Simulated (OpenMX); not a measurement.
CuO (Tenorite) in OpenMX: the effect of volume scale

The system is CuO (Tenorite).

```
Cu O
1.0
     2.24416   -1.63991    0.00000
     2.24416    1.63991    0.00000
    -0.81457    0.00000    4.84688
Cu O
2 2
Direct
  0.50000 0.00000 0.50000
  0.00000 0.50000 0.00000
  0.41840 0.58160 0.75000
  0.58160 0.41840 0.25000
```

Alike in all runs:

```yaml
Program: OpenMX 3.8.5
Task: single point
Functional: PBE
Potentials_or_basis: OpenMX 2013 PBE set, Cu6.0H-s3p2d2, O6.0-s2p2d1, grid cutoff 500 Ry
k_mesh: 7 × 7 × 5
Occupations: fermi-dirac, width 0.05 eV
Spin: no spin polarisation
```

```csv
volume scale,pressure (GPa),largest force (eV/Å)
0.88,41.7,0.35
0.92,28.3,0.14
0.96,17.4,0.03
1,8.7,0.17
1.04,?,?
1.08,-4.1,0.38
```

Task: What does the run with volume scale 1.04 give?

Result: Pressure 1.7 GPa; largest force 0.28 eV/Å.

Worked out: A parabola through the other rows of the pressure, of slope -155 GPa per unit of volume scale there, gives 1.2 GPa, against the run's 1.7. The largest force follows no smooth curve through the other rows.

Caveats: the basis of atomic orbitals isn't converged, which shifts pressures, moduli and gaps; the run has no spin polarisation.

Cost: 6 timed runs behind this (PBE single point; inputs of 4 atoms) took 2.4 to 2.8 min of wall time each (median 2.6 min), on one thread of Arm Neoverse V1. Launch command: `openmx CuO.dat -nt 1 > CuO.std`. The hosts were shared with other jobs.
